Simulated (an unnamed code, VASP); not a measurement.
# Te2Mo: VASP beside the unnamed code

Wanted: the spread between two codes on one cell, functional and k mesh. The cell is taken from a series of runs on this material, whose earlier steps may have relaxed, scaled, displaced or heated it; both programs get it as it stands.

Main program and level: unnamed code; plane waves, with VASP 6.6.1 beside it; PBEsol, spin-orbit coupling.

## 1. The structure

The cell holds 12 atoms: 8 Te and 4 Mo. Cell: a = 3.436 Å, b = 3.436 Å, c = 70.500 Å, α = 90.0°, β = 90.0°, γ = 120.0°. It derives from Te2Mo. Vacuum lies along c.

## 2. The unnamed code: single point, PBEsol, spin-orbit coupling

The unnamed code runs on its fully relativistic PAW (standard-fr) files.

A single point takes one fixed geometry, so differences don't come from the geometry; what else differs is listed under the comparison.

File input.yaml:

```yaml
crystal:
  lattice:
    - [3.4364759577, 0.0, 0.0]
    - [-1.7182379789, 2.9760754789, 0.0]
    - [0.0, 0.0, 70.5]
  atoms:
    - { symbol: Te, position: [0.3333333333, 0.6666666667, 0.3323886752] }
    - { symbol: Mo, position: [0.6666666667, 0.3333333333, 0.3581347587] }
    - { symbol: Te, position: [0.3333333333, 0.6666666667, 0.3839389242] }
    - { symbol: Te, position: [0.6666666667, 0.3333333333, 0.4270085572] }
    - { symbol: Mo, position: [0.3333333333, 0.6666666667, 0.4527494713] }
    - { symbol: Te, position: [0.6666666667, 0.3333333333, 0.4784922028] }
    - { symbol: Te, position: [0.3333333333, 0.6666666667, 0.5215077972] }
    - { symbol: Mo, position: [0.6666666667, 0.3333333333, 0.5472505287] }
    - { symbol: Te, position: [0.3333333333, 0.6666666667, 0.5729914428] }
    - { symbol: Te, position: [0.6666666667, 0.3333333333, 0.6160610758] }
    - { symbol: Mo, position: [0.3333333333, 0.6666666667, 0.6418652413] }
    - { symbol: Te, position: [0.6666666667, 0.3333333333, 0.6676113248] }
  periodic: [true, true, false]
kpoints:
  mp_grid: { grid: [6, 6, 1] }
  band_path:
    path:
      - [0.0, 0.0, 0.0]
      - [0.5, 0.0, 0.0]
      - [0.3333333333, 0.3333333333, 0.0]
      - [0.0833333333, 0.0, 0.0]
      - [0.2222222222, 0.2222222222, 0.0]
    npoints: 1
hamiltonian:
  xc: pbesol
scf:
  occupations: { method: fermi_dirac, width: 0.02 }
  n_extra_bands: 16
magnetization:
  noncollinear: true
  spin_orbit: true
output:
  eigenvalues: true
  forces: true
  stress: true
```

Started as:

```
> dft run input.yaml --threads 32 --pin off --max-ram 129024MiB --backend cuda --devices 1 --max-vram 157GiB --events-out ev --progress --plain --runs-dir out
```

Numbers of over 12 decimals in the logs are rounded to 6 here.

The log of the run:

```text
scf.n_extra_bands = 16 over 184 filled bands (N_el = 184.0): the run solves 200 bands
GPUs: using 1 of 1 available (devices: 1).
Engine: dft, aarch64-unknown-linux-gnu
Pseudopotentials: kind: paw_fr
Pseudopotential: Te, paw_fr, valence charge 16, recommended cutoff 420 eV (normal), Te.paw#standard-fr
Pseudopotential: Mo, paw_fr, valence charge 14, recommended cutoff 420 eV (normal), Mo.paw#standard-fr
Functional definition: PBEsol
  exchange = pbesol_x
  correlation = pbesol_c
non-collinear run that drives no moment, with spin-orbit: no starting moment large enough to seed its density (crystal.atoms[].spin), no starting occupations that ask for one, no magnetisation constraint and no magnetic field, so the semilocal B_xc is pinned to zero
device memory: the entry about to start is reckoned to put 23.6 GiB on a device that reports 182.5 GiB free (of which the cap on the GPU budget leaves the run 157.0 GiB)
GPU FFT provider: cuFFT
GPU libraries: cuBLAS 13.8.1, cuFFT 12.4.0, cuSOLVER 12.3.2
GPU matrix products: emulated (plane waves: as basis.precision tells), large ones in fixed point in workspaces of 1.00 GiB
Crystal: 12 atoms, lattice volume = 721.018 Å³
Basis set: ecut = 420 eV, 13999 PW (Γ), exchange–correlation on 48×48×960 points (8 copies of the dense FFT grid, shifted against one another)
Bands: 200, of which v1, the nominal top of the filled ones, is band 184 counted from 1 (183 counted from 0)
Symmetry: 12 space group operations + 12 with time reversal
Magnetic group: BNS 164.86 (UNI 1316), of the structure as read, at distance tolerance 9.0e-5 Å
k-points: 7 of 36
Projection manifold: j_resolved (fully-relativistic pseudo-atomic orbitals)
Non-local potential: Te, projectors of the file, l = 0: 2, l = 1: 4, l = 2: 4, l = 3: 4
Non-local potential: Mo, projectors of the file, l = 0: 3, l = 1: 4, l = 2: 4, l = 3: 2
PAW form: soft (Blöchl's): semilocal exchange-correlation on the pseudo side does not see the compensation charge
PAW frozen core: Te, regenerated for the run's functional, and the local potential with it (the file was generated under x = pbe(κ = 0.804, μ = 0.219515), c = pbe(β = 0.066725))
PAW frozen core: Mo, regenerated for the run's functional, and the local potential with it (the file was generated under x = pbe(κ = 0.804, μ = 0.219515), c = pbe(β = 0.066725))
PAW one-centre angular grid: Te, 590 points (default); XC on 64 Gauss nodes
PAW one-centre angular grid: Mo, 590 points (default); XC on 64 Gauss nodes
Initial density: superposition of atomic densities (neutral atoms: chi_scale 0, normalization atom)
Initial wavefunctions: pseudopotential atomic-orbital guess
GPU buffer pool allocated for 276480 grid points (all kernels)
GPU transforms: local potential and band sums: pruned to the plane-wave sphere, on 24×24×480
Functional: x = pbesol(κ = 0.804, μ = 0.123457), c = pbesol(β = 0.046)
SCF iter   1: F=—  HF=-74833.721138 eV  |F-HF|=—  |Δ(HF+E_count)|=         —  Δρ=3.12e-2  dr2=9.18e0  dr2_m=0.00e0 (ungated)  ethr=3.10e-3  |M|=0.00e0 ∫|m|=0.00e0 μB  |m|>n=0.0e0 m-floor=0.0e0 τ_xc=0.0e0  β_m=0.30  ⟨swp⟩=11.6  Hψ=4854  notcnv=0
preconditioner: auto → Resta (q_TF=auto, 2.173 Å⁻¹)  ε∞=4.0  [insulator: Δε(μ)=0.611 eV  Ē_g=6.741 eV  σ=0.020 eV  W_gap=1.00  n_scr=114 (ndim 8)  ℏωp=11.7 eV  f_vac=0.609  D(μ)=0.00/eV (n_scr^D=0)  ε∞_Penn≈4.0  vacuum switching on, ρ_ref=3.3e-3 e/Å³]
spin=Noncollinear: Resta preconditioning applied to the charge; magnetization (m_x, m_y, m_z) channels mix plain (no charge-response kernel on spin).
SCF iter   2: F=—  HF=-74831.862517 eV  |F-HF|=—  |Δ(HF+E_count)|=    1.86e0  Δρ=1.57e-2  dr2=3.37e0  dr2_m=0.00e0 (ungated)  ethr=3.10e-3  |M|=0.00e0 ∫|m|=0.00e0 μB  |m|>n=0.0e0 m-floor=0.0e0 τ_xc=0.0e0  β_m=0.40  ⟨swp⟩=3.3  Hψ=1314  notcnv=0  defer=50
SCF iter   3: F=—  HF=-74831.116442 eV  |F-HF|=—  |Δ(HF+E_count)|=   7.46e-1  Δρ=9.35e-3  dr2=7.13e-1  dr2_m=0.00e0 (ungated)  ethr=1.83e-3  |M|=0.00e0 ∫|m|=0.00e0 μB  |m|>n=0.0e0 m-floor=0.0e0 τ_xc=0.0e0  β_m=0.55  ⟨swp⟩=2.9  Hψ=1106  notcnv=0  defer=50
SCF iter   4: F=—  HF=-74830.936578 eV  |F-HF|=—  |Δ(HF+E_count)|=   1.80e-1  Δρ=2.71e-3  dr2=4.60e-2  dr2_m=0.00e0 (ungated)  ethr=3.88e-4  |M|=0.00e0 ∫|m|=0.00e0 μB  |m|>n=0.0e0 m-floor=0.0e0 τ_xc=0.0e0  β_m=0.77  ⟨swp⟩=3.3  Hψ=1557  notcnv=0  defer=50
SCF iter   5: F=—  HF=-74830.936402 eV  |F-HF|=—  |Δ(HF+E_count)|=   1.77e-4  Δρ=1.86e-3  dr2=6.69e-2  dr2_m=0.00e0 (ungated)  ethr=2.50e-5  |M|=0.00e0 ∫|m|=0.00e0 μB  |m|>n=0.0e0 m-floor=0.0e0 τ_xc=0.0e0  β_m=0.77  ⟨swp⟩=5.1  Hψ=1803  notcnv=0  defer=54
SCF iter   6: F=—  HF=-74830.929661 eV  |F-HF|=—  |Δ(HF+E_count)|=   6.74e-3  Δρ=9.06e-4  dr2=1.18e-2  dr2_m=0.00e0 (ungated)  ethr=2.50e-5  |M|=0.00e0 ∫|m|=0.00e0 μB  |m|>n=0.0e0 m-floor=0.0e0 τ_xc=0.0e0  β_m=0.68  ⟨swp⟩=4.6  Hψ=1125  notcnv=0  defer=54
SCF iter   7: F=—  HF=-74830.925841 eV  |F-HF|=—  |Δ(HF+E_count)|=   3.82e-3  Δρ=2.24e-4  dr2=2.37e-3  dr2_m=0.00e0 (ungated)  ethr=6.40e-6  |M|=0.00e0 ∫|m|=0.00e0 μB  |m|>n=0.0e0 m-floor=0.0e0 τ_xc=0.0e0  β_m=0.72  ⟨swp⟩=4.1  Hψ=1461  notcnv=0  defer=54
SCF iter   8: F=—  HF=-74830.926079 eV  |F-HF|=—  |Δ(HF+E_count)|=   2.39e-4  Δρ=1.39e-4  dr2=1.47e-3  dr2_m=0.00e0 (ungated)  ethr=1.29e-6  |M|=0.00e0 ∫|m|=0.00e0 μB  |m|>n=0.0e0 m-floor=0.0e0 τ_xc=0.0e0  β_m=0.66  ⟨swp⟩=4.0  Hψ=1223  notcnv=0  defer=54
SCF iter   9: F=—  HF=-74830.925425 eV  |F-HF|=—  |Δ(HF+E_count)|=   6.54e-4  Δρ=8.40e-5  dr2=2.21e-4  dr2_m=0.00e0 (ungated)  ethr=7.96e-7  |M|=0.00e0 ∫|m|=0.00e0 μB  |m|>n=0.0e0 m-floor=0.0e0 τ_xc=0.0e0  β_m=0.76  ⟨swp⟩=2.6  Hψ=885  notcnv=0  defer=54
SCF iter  10: F=—  HF=-74830.925625 eV  |F-HF|=—  |Δ(HF+E_count)|=   2.00e-4  Δρ=4.03e-5  dr2=7.49e-5  dr2_m=0.00e0 (ungated)  ethr=1.20e-7  |M|=0.00e0 ∫|m|=0.00e0 μB  |m|>n=0.0e0 m-floor=0.0e0 τ_xc=0.0e0  β_m=0.73  ⟨swp⟩=2.7  Hψ=1024  notcnv=0  defer=54
SCF iter  11: F=—  HF=-74830.926909 eV  |F-HF|=—  |Δ(HF+E_count)|=   1.28e-3  Δρ=1.93e-5  dr2=1.94e-5  dr2_m=0.00e0 (ungated)  ethr=4.07e-8  |M|=0.00e0 ∫|m|=0.00e0 μB  |m|>n=0.0e0 m-floor=0.0e0 τ_xc=0.0e0  β_m=0.59  ⟨swp⟩=2.9  Hψ=1058  notcnv=0  defer=54
SCF iter  12: F=—  HF=-74830.926908 eV  |F-HF|=—  |Δ(HF+E_count)|=   1.08e-6  Δρ=8.37e-6  dr2=1.68e-6  dr2_m=0.00e0 (ungated)  ethr=1.06e-8  |M|=0.00e0 ∫|m|=0.00e0 μB  |m|>n=0.0e0 m-floor=0.0e0 τ_xc=0.0e0  β_m=0.52  ⟨swp⟩=3.0  Hψ=1228  notcnv=0  defer=54
SCF iter  13: F=—  HF=-74830.926908 eV  |F-HF|=—  |Δ(HF+E_count)|=   8.47e-8  Δρ=3.49e-6  dr2=2.65e-7  dr2_m=0.00e0 (ungated)  ethr=9.11e-10  |M|=0.00e0 ∫|m|=0.00e0 μB  |m|>n=0.0e0 m-floor=0.0e0 τ_xc=0.0e0  β_m=0.71  ⟨swp⟩=3.3  Hψ=1085  notcnv=0  defer=54
SCF iter  14: F=-74830.926908 eV  HF=-74830.926908 eV  |F-HF|=3.97e-8  |Δ(HF+E_count)|=   7.53e-8  Δρ=1.30e-6  dr2=7.18e-8  dr2_m=0.00e0 (ungated)  ethr=5.43e-11  |M|=0.00e0 ∫|m|=0.00e0 μB  |m|>n=0.0e0 m-floor=0.0e0 τ_xc=0.0e0  ⟨swp⟩=18.0  Hψ=4338  notcnv=0
SCF 1 converged in 14 iterations: F = -74830.926908 eV  dr2 = 7.18e-8
  greatest PAW one-centre occupation: 0.999 electrons in one spin orbital (limit 2), on the Mo atom at site 7 (counted from 0), in its partial waves of l = 0
device memory: the entry about to start is reckoned to put 12.6 GiB on a device that reports 182.5 GiB free (of which the cap on the GPU budget leaves the run 157.0 GiB)
NSCF: frozen V_eff on 5 k-points
SCF converged after 14 iterations
Magnetization: |M| = 0.0000 μB,  M = (+0.0000, +0.0000, +0.0000) μB
Absolute magnetization: 0.0000 μB (∫|m|)
  site 0: m = (+0.0000, +0.0000, +0.0000) μB, |m| = 0.0000 μB  (R = 1.11 Å)
  site 1: m = (+0.0000, +0.0000, +0.0000) μB, |m| = 0.0000 μB  (R = 1.11 Å)
  site 2: m = (+0.0000, +0.0000, +0.0000) μB, |m| = 0.0000 μB  (R = 1.11 Å)
  site 3: m = (+0.0000, +0.0000, +0.0000) μB, |m| = 0.0000 μB  (R = 1.11 Å)
  site 4: m = (+0.0000, +0.0000, +0.0000) μB, |m| = 0.0000 μB  (R = 1.11 Å)
  site 5: m = (+0.0000, +0.0000, +0.0000) μB, |m| = 0.0000 μB  (R = 1.11 Å)
  site 6: m = (+0.0000, +0.0000, +0.0000) μB, |m| = 0.0000 μB  (R = 1.11 Å)
  site 7: m = (+0.0000, +0.0000, +0.0000) μB, |m| = 0.0000 μB  (R = 1.11 Å)
  site 8: m = (+0.0000, +0.0000, +0.0000) μB, |m| = 0.0000 μB  (R = 1.11 Å)
  site 9: m = (+0.0000, +0.0000, +0.0000) μB, |m| = 0.0000 μB  (R = 1.11 Å)
  site 10: m = (+0.0000, +0.0000, +0.0000) μB, |m| = 0.0000 μB  (R = 1.11 Å)
  site 11: m = (+0.0000, +0.0000, +0.0000) μB, |m| = 0.0000 μB  (R = 1.11 Å)
Free energy (F): -74830.926908 eV
Harris-Foulkes:  -74830.926908 eV  (|F-HF|=3.97e-8)
Internal energy: -74830.926908 eV  (E = F + TS)
E sigma→0 (E₀):  -74830.926908 eV
Entropy (-TS):   -0.000000 eV (-0.000 meV/atom)
Fermi energy:    -4.246009 eV
--- Per-component energies (eV) ---
  E_band       = -5448.080704
  E_kinetic    = 3235.912350
  E_local      = -2657733.305295  (includes V_loc(G=0)·N_el)
  E_nonlocal   = -1875.158110
  E_hartree    = 1328157.975834
  E_xc         = -1727.842221
  E_vxc        = -1761.684515  (∫ρ·V_xc dr)
  E_paw        = -49285.103867  (= ΣΔE_a)
  E_vpaw       = -3630.025492  (= ΣTr[D̂ρ^β])
  E_aug_tail   = -0.001275  (compensation charges beyond the density's cutoff)
  E_ewald      = 1304392.726922
  E_core_change = 3.868753  (= ΣΔE_core)
  E_smearing   = -0.000000  (= −TS)
  E_closure    = 0.000000  (closes the sum)
  Σ components = -74830.926908   (vs F -74830.926908, Δ=0.00e0)
--- Forces (eV/Å), atoms counted from 1 ---
  atom   1  Te     0.00000000    -0.00000000    -0.13155472
  atom   2  Mo     0.00000000     0.00000000    -0.08616861
  atom   3  Te     0.00000000    -0.00000000    -0.03345901
  atom   4  Te    -0.00000000     0.00000000    -0.00276132
  atom   5  Mo     0.00000000    -0.00000000    -0.00477437
  atom   6  Te    -0.00000000     0.00000000    -0.00508023
  atom   7  Te     0.00000000    -0.00000000     0.00508023
  atom   8  Mo    -0.00000000     0.00000000     0.00477437
  atom   9  Te     0.00000000    -0.00000000     0.00276132
  atom  10  Te     0.00000000     0.00000000     0.03345901
  atom  11  Mo    -0.00000000    -0.00000000     0.08616861
  atom  12  Te    -0.00000000     0.00000000     0.13155472
  max |Σ_I F_I| component: 5.20e-18 eV/Å
--- 2D stress c σ (N/m, compression-positive) ---
       10.218224       0.000000       0.000000
        0.000000      10.218224       0.000000
        0.000000       0.000000       0.000000
  P = ½ c Tr σ = 10.2182 N/m
--- Band table (eV; the first three rows and the last of 7) ---
[... rows of the band table ...]
  ° read free of the cell's end (the report's vacuum.weakly_bound_levels)
```

It took 3.2 s on 1 × NVIDIA GB200 with 32 threads of Arm Neoverse V2, shared host; peak memory 2 GiB.

The column dr2 measures how far the density is from self-consistency, as an energy; F and HF (Harris–Foulkes) agree once it is small.

(Continued in part 2 of 2.)

[Lines on the potential files, build, host, timing and source positions are cut from VASP's logs without a mark.]

[Logs are printed without paths, hosts, clocks, repeated set-up lines and the standing remarks that a program may print on its own settings, such as how far it seeks lower states.]

[Hosts, paths, dates, database ids (printed as entryN), source tags and the programs' standing remarks are cut or masked in the printed files.]

[VASP runs that did not converge can be left out without a line of their own.]
